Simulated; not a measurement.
Task: an SCF with some post-processing of KPF6, space group R-3, with the program through its Python package. Give the script and its output. Settings: PBEsol, PAW, cutoff 420 eV, 4×4×4 k-points, fixed occupations.

```cif
data_structure
_symmetry_space_group_name_H-M 'P 1'
_symmetry_Int_Tables_number 1
_cell_length_a 4.7232
_cell_length_b 4.7232
_cell_length_c 4.7232
_cell_angle_alpha 97.801
_cell_angle_beta 97.801
_cell_angle_gamma 97.801
_cell_volume 102.15
loop_
_atom_site_label
_atom_site_type_symbol
_atom_site_fract_x
_atom_site_fract_y
_atom_site_fract_z
_atom_site_occupancy
K1 K 0.50000 0.50000 0.50000 1
P1 P 0.00000 0.00000 0.00000 1
F1 F 0.26351 0.92281 0.21813 1
F2 F 0.21813 0.26351 0.92281 1
F3 F 0.07719 0.78187 0.73649 1
F4 F 0.78187 0.73649 0.07719 1
F5 F 0.73649 0.07719 0.78187 1
F6 F 0.92281 0.21813 0.26351 1
```

`analyse.py`:
```python
# -*- coding: utf-8 -*-
"""Bonding analysis of KPF6."""

from collections import defaultdict
from pathlib import Path

import dft as az
from ase import Atoms
import numpy as np
from pymatgen.core import Structure
from scipy.ndimage import map_coordinates

atoms = Atoms(
    ["K", "P", "F", "F", "F", "F", "F", "F"],
    scaled_positions=[
        [0.5, 0.5, 0.5],
        [0.0, 0.0, 0.0],
        [0.263509, 0.922809, 0.218127],
        [0.218127, 0.263509, 0.922809],
        [0.077191, 0.781873, 0.736491],
        [0.781873, 0.736491, 0.077191],
        [0.736491, 0.077191, 0.781873],
        [0.922809, 0.218127, 0.263509],
    ],
    cell=[
        [3.559261, 2.05494, 2.327595],
        [-3.559261, 2.05494, 2.327595],
        [0.0, -4.10988, 2.327595],
    ],
    pbc=True,
)
cell = az.Crystal.from_ase(atoms)

base = (
    cell.calculation()
    .functional("pbesol")
    .basis(420)
    .kpoints(4, 4, 4)
    .occupations("fixed")
    .band_table()
    .density()
    .density_of_states(energy_step=0.05, projected=True)
    .electron_localization_function()
    .output_files(volumetric_format="npy")
)
history = []
res = base.session().plan().execute(on_event=lambda event: history.append(event["data"]["dr2_ev"]) if event["event"] == "scf_iter" else None)
data = res.report
print("density residual by iteration (eV):", " ".join(f"{value:.1e}" for value in history[:40]))

for key in ("converged", "n_iterations", "n_electrons", "n_kpoints", "n_pw", "n_symmetry_ops", "free_energy_ev", "fermi_energy_ev"):
    print(f"{key:18s} {data[key]}")

# the band energy is the weighted sum of filled levels
eps, occ = np.array(data["eigenvalues_ev"]), np.array(data["occupations"])
wk = np.tile(data["kweights"], len(eps) // len(data["kweights"]))
print(f"sum of w f eps = {wk @ (eps * occ).sum(axis=1):.4f} eV, reported band energy {data['components']['e_band']:.4f} eV")

final = Structure(res.lattice.cell_ang, [s.symbol for s in res.lattice.sites], [s.position_frac for s in res.lattice.sites])
# smooth valence density along the shortest bond of atom 0
rho = res.density()
total = sum(channel.density_e_per_ang3 for channel in rho.channels[:2])
grid_cell = np.asarray(rho.fft_grid_basis) @ res.lattice.cell_ang
partner = min(final.get_neighbors(final[0], 5.0), key=lambda n: n.nn_distance)
line = np.linspace(final[0].coords, partner.coords, 13)
points = (line @ np.linalg.inv(grid_cell)) * rho.dims
values = map_coordinates(total, points.T, order=3, mode="grid-wrap")
print(f"from {final[0].specie} to {partner.specie}, {partner.nn_distance:.3f} A")
for t, value in zip(np.linspace(0, partner.nn_distance, 13), values):
    print(f"{t:7.3f} A  {value:9.4f} e/A^3")

dos = res.density_of_states()
energy = np.asarray(dos.energies_ev) - dos.fermi_ev
projected = res.projected_density_of_states()
by_shell = defaultdict(float)
for site in projected.sites:
    for shell in site.shells:
        for part in shell.curves:
            by_shell[f"{site.species} {'spdf'[shell.l]}"] += np.sum(part.g_bin_mean_per_ev, axis=0)
print("E - E_F  " + " ".join(f"{name:>7s}" for name in by_shell))
for e in np.arange(-5, 5 + 0.1, 1.0):
    print(f"{e:7.1f}  " + " ".join(f"{np.interp(e, energy, curve):7.3f}" for curve in by_shell.values()))

# ELF is 0.5 in a uniform gas and nears 1 where pairs localise
folder = Path(res.write_results("elf"))
elf = np.load(folder / "elf.npy")
peak = np.unravel_index(elf.argmax(), elf.shape)
print(f"largest ELF {elf.max():.3f} at grid fractions", np.round(np.array(peak) / elf.shape, 3))
for level in (0.2, 0.5, 0.7, 0.8, 0.9):
    print(f"share of the cell with ELF over {level}: {np.mean(elf > level):.3f}")
```

Running `python analyse.py` prints:
```text
density residual by iteration (eV): 1.0e-01 1.3e-03 4.3e-04 8.2e-05 3.0e-06 6.7e-08
converged          True
n_iterations       6
n_electrons        56.0
n_kpoints          14
n_pw               2005
n_symmetry_ops     6
free_energy_ev     -7064.669872639968
fermi_energy_ev    1.0719195632076994
sum of w f eps = -403.9748 eV, reported band energy -403.9748 eV
from K to F, 2.816 A
  0.000 A     4.1219 e/A^3
  0.235 A     4.2156 e/A^3
  0.469 A     3.3974 e/A^3
  0.704 A     1.7253 e/A^3
  0.939 A     0.5895 e/A^3
  1.173 A     0.1731 e/A^3
  1.408 A     0.0728 e/A^3
  1.643 A     0.0970 e/A^3
  1.878 A     0.2838 e/A^3
  2.112 A     1.0450 e/A^3
  2.347 A     4.1315 e/A^3
  2.582 A    10.4715 e/A^3
  2.816 A    14.0461 e/A^3
E - E_F      K s     K p     P s     P p     F s     F p
   -5.0    0.000   0.000   0.000   0.000   0.000   0.000
   -4.0    0.000   0.000   0.000   0.000   0.000   0.000
   -3.0    0.021   0.036   0.000   0.003   0.050   7.123
   -2.0    0.000   0.000   0.000   0.001   0.000   0.087
   -1.0    0.002   0.003   0.000   0.011   0.004   8.775
    0.0    0.000   0.000   0.000   0.000   0.000   0.078
    1.0    0.000   0.000   0.000   0.000   0.000   0.000
    2.0    0.000   0.000   0.000   0.000   0.000   0.000
    3.0    0.000   0.000   0.000   0.000   0.000   0.000
    4.0    0.000   0.000   0.000   0.000   0.000   0.000
    5.0    0.000   0.000   0.000   0.000   0.000   0.000
largest ELF 0.879 at grid fractions [0.531 0.531 0.375]
share of the cell with ELF over 0.2: 0.447
share of the cell with ELF over 0.5: 0.283
share of the cell with ELF over 0.7: 0.174
share of the cell with ELF over 0.8: 0.078
share of the cell with ELF over 0.9: 0.000
```

What to keep in mind:
- Total energies depend on the potentials; only differences at equal settings carry meaning. A total without «per atom» is that of the cell as typed.
- Semilocal gaps usually lie well under measured ones.
- The Fermi level of a run with fixed occupations marks the highest occupied state on its mesh, not mid-gap.
- The zero of the levels is a convention of the potentials, so an absolute Fermi energy is no work function.
- Projections exist only for the shells that the potentials hold, some of them semicore, and samples at single energies can miss narrow peaks.
- The empty d shell of the heavier alkali and alkaline-earth atoms, which makes much of a conduction band, may have no channel.
- The crystal has a gap of about 7.51 eV on the mesh; bins of finite width blur the band edges.
- Densities and potentials on the grid are those of the valence electrons, and inside the cores they hang on the potentials used.
- The structure comes from a database of computed cells and needn't be a stable or known phase.
- Levels are Kohn-Sham eigenvalues on this mesh.
- The density of states is complete only as far up as bands were computed.
- Timing: 4.4 s on 1 thread of Arm Neoverse V1, with other jobs on the host, peak memory 0.43 GiB.

(A comment or docstring line of the script was reworded after the run, the code is as it ran; lines on the test bed's own set-up are left out of the output.)
